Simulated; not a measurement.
# Trial inputs on AlAu$_{2}$

The reference input for the program (plane-wave DFT with PAW):

```yaml
crystal:
  lattice:
    - [-1.671514475, 1.671514475, 4.39907524]
    - [1.671514475, -1.671514475, 4.39907524]
    - [1.671514475, 1.671514475, -4.39907524]
  atoms:
    - { symbol: Al, position: [0.0, 0.0, 0.0] }
    - { symbol: Au, position: [0.6562728, 0.6562728, 0.0] }
    - { symbol: Au, position: [0.3437272, 0.3437272, 0.0] }
basis:
  ecutwfc: 420
kpoints:
  mp_grid: { grid: [6, 6, 6] }
hamiltonian:
  xc: pbe
scf:
  occupations: { method: gaussian, width: 0.1 }
output:
  forces: true
  stress: true
  eigenvalues: true
```

Command:

```bash
dft run input.yaml --threads 1 --pin off --max-ram 1331MiB --backend cpu --events-out ev --progress --plain --runs-dir out
```

The run converges in 6 SCF iterations on 30 irreducible k-points: pressure 3.99 GPa, largest force 0.037 eV/Å, no gap.

Settings here are deliberately varied, not converged. Each trial's input is given as a difference from the reference's; energies are extrapolated to zero smearing where there is one, and pressure is positive in compression.

Trial 1:

```diff
 scf:
-  occupations: { method: gaussian, width: 0.1 }
+  occupations: { method: methfessel_paxton, width: "0.01 Ry" }
```

What happens?

The run converges in 6 SCF iterations on 30 irreducible k-points: energy 0.06 meV per atom below the reference, pressure 3.97 GPa, largest force 0.039 eV/Å, no gap.

Trial 2:

```diff
 basis:
-  ecutwfc: 420
+  ecutwfc: 220
+  ecutrho_ratio: 2
 kpoints:
-  mp_grid: { grid: [6, 6, 6] }
+  mp_grid: { kspacing: 0.74 }
 hamiltonian:
-  xc: pbe
+  xc: lda
+  dispersion: none
 scf:
-  occupations: { method: gaussian, width: 0.1 }
+  occupations: { method: cold, width: "0.02 Ry" }
+  lower_state_search: "off"
+  eigensolver: { real_solve: false }
+  convergence: { dr2_threshold: "1e-5 eV" }
+  max_iter: 54
```

How does this run end?

The run converges in 6 SCF iterations on 13 irreducible k-points: pressure -5.69 GPa (unreliable at so low a cutoff), largest force 0.573 eV/Å (unreliable too), no gap. It warns that the cutoff lies under the recommended one, 420 eV for these potentials; that the SCF threshold is loose for the forces; that the SCF threshold is loose for the stress.

Trial 3:

```diff
 basis:
-  ecutwfc: 420
+  ecutwfc: 400
 kpoints:
-  mp_grid: { grid: [6, 6, 6] }
+  mp_grid: { grid: [2, 2, 2] }
 scf:
-  occupations: { method: gaussian, width: 0.1 }
+  occupations: { method: gaussian, width: "0.01 Ry" }
+  mixing: { algorithm: broyden, preconditioner: local_kerker }
+  initial_density: { chi_scale: 0, normalization: atom }
+  max_iter: 76
+accuracy: low
```

What happens?

The run converges in 7 SCF iterations on 4 irreducible k-points: energy 73.3 meV per atom below the reference, pressure 1.46 GPa, largest force 0.140 eV/Å, no gap. It warns that the cutoff lies under the recommended one, 420 eV for these potentials.

Trial 4:

```diff
 kpoints:
-  mp_grid: { grid: [6, 6, 6] }
+  mp_grid: { grid: [3, 2, 4] }
 hamiltonian:
-  xc: pbe
+  xc: pbesol
 scf:
+  n_extra_bands: 2
+  max_iter: 80
+  convergence: { dr2_threshold: "1e-11 eV" }
```

What happens?

The run converges in 8 SCF iterations on 14 irreducible k-points: pressure -2.73 GPa, largest force 0.171 eV/Å, no gap. It warns that the mesh lowers the symmetry.

Trial 5:

```diff
-basis:
-  ecutwfc: 420
+basis: {}
 kpoints:
-  mp_grid: { grid: [6, 6, 6] }
+  mp_grid: { grid: [7, 1, 2], shift: [0.5, 0.5, 0.5] }
 scf:
-  occupations: { method: gaussian, width: 0.1 }
+  occupations: { method: tetrahedron }
```

What happens?

The run converges in 7 SCF iterations on 7 irreducible k-points: energy 230 meV per atom below the reference, pressure 4.50 GPa, largest force 0.907 eV/Å, no gap. It warns that the printed bands weren't solved further after the SCF; that the mesh lowers the symmetry; that forces and stress under tetrahedra may miss the energy's slope.

Trial 6:

```diff
 basis:
-  ecutwfc: 420
+  ecutwfc: 410
 kpoints:
-  mp_grid: { grid: [6, 6, 6] }
+  mp_grid: { grid: [4, 4, 4] }
 hamiltonian:
+  hubbard:
+    sites: [{ species: Au, l: d, u_eff: 7.2 }]
+    projectors: ortho-atomic
+  pseudopotentials: { kind: nc }
 scf:
+  mixing: { algorithm: msr1, beta: 0.032, preconditioner: none }
+  initial_density: { chi_scale: 0, normalization: atom }
+  max_iter: 62
+relax:
+  adjacent_minimum: "off"
+  f_tol: 0.02
+md:
+  timestep: 2.0
+  n_steps: 4
+  ensemble: nve
+  temperature: 2500
+  initial_velocities: maxwell_boltzmann
+  seed: 30
```

What happens?

The program refuses the input:

```text
Error: YAML parse error: relax, md: an input makes one kind of run: give each of these sections an input of its own (the manual's quickstart, § A run on a saved structure, says how one follows another)
```

Next try, with these keys changed back:

```diff
-relax:
-  adjacent_minimum: "off"
-  f_tol: 0.02
-md:
-  timestep: 2.0
-  n_steps: 4
-  ensemble: nve
-  temperature: 2500
-  initial_velocities: maxwell_boltzmann
-  seed: 30
```

The run converges in 9 SCF iterations on 13 irreducible k-points: pressure 9.01 GPa (unreliable at so low a cutoff), largest force 0.194 eV/Å (unreliable too), no gap. It warns that the cutoff lies under the recommended one, 1034 eV for these potentials; that the count of filled bands differs between k-points. Under a U the state reached may not be the lowest.

Trial 7:

```diff
 crystal:
   lattice:
-    - [-1.671514475, 1.671514475, 4.39907524]
-    - [1.671514475, -1.671514475, 4.39907524]
-    - [1.671514475, 1.671514475, -4.39907524]
+    - [-1.643178247, 1.643178247, 4.3245002359]
+    - [1.643178247, -1.643178247, 4.3245002359]
+    - [1.643178247, 1.643178247, -4.3245002359]
 basis:
-  ecutwfc: 420
+  ecutwfc: "0.4 keV"
 kpoints:
-  mp_grid: { grid: [6, 6, 6] }
+  mp_grid: { grid: [4, 4, 4] }
 hamiltonian:
-  xc: pbe
+  xc: pbesol
 scf:
+  max_iter: 89
 output:
+  optics: { e_range: [0, 10], sigma: 0.2 }
```

What does the program give?

The program refuses the input:

```text
Error: YAML parse error: error: line 11 column 12: unknown unit factor `keV`
```

Trial 8:

```diff
 basis:
-  ecutwfc: 420
+  ecutwfc: "22 Ry"
+magnetization:
+  spin_polarized: true
```

How does this run end?

The run converges in 10 SCF iterations on 30 irreducible k-points: energy 85.0 meV per atom above the reference, pressure 4.23 GPa, largest force 0.091 eV/Å, no gap, cell moment 0.00 μB. It warns that the cutoff lies under the recommended one, 420 eV for these potentials; that no starting moments were given.

Trial 9:

```diff
 hamiltonian:
+  pseudopotentials: { kind: nc, frozen_core: stored }
 scf:
-  occupations: { method: gaussian, width: 0.1 }
+  occupations: { method: tetrahedron_uncorrected }
+  max_iter: 86
```

How does this run end?

The program refuses the input:

```text
Error: inconsistent input (hamiltonian.pseudopotentials.frozen_core, hamiltonian.pseudopotentials.kind): the key says how the frozen core of a PAW file is taken — remove the key, or set kind: paw or paw_fr
```

Next try, with these keys changed back:

```diff
 hamiltonian:
-  pseudopotentials: { kind: nc, frozen_core: stored }
```

The run converges in 6 SCF iterations on 30 irreducible k-points: energy 87.2 meV per atom above the reference, pressure 4.47 GPa, largest force 0.025 eV/Å, no gap. It warns that the printed bands weren't solved further after the SCF.

Trial 10:

```diff
 scf:
+  n_extra_bands: 2
+  mixing: { algorithm: msr1, ndim: 2 }
+  max_iter: 71
```

What happens?

The run converges in 7 SCF iterations on 30 irreducible k-points: the reference's energy to 0.01 meV per atom, pressure 3.99 GPa, largest force 0.037 eV/Å, no gap.

Wall time of the runs with 3 atoms in the input, where recorded: LDA single point, 2.6 s; PBE+U single point, 3.8 s; PBE single point (7 runs), 2.3 to 6.6 s each; PBEsol single point, 5.1 s. They ran on one thread (processor not recorded). Each time covers all that its run computed. The program was a development build.
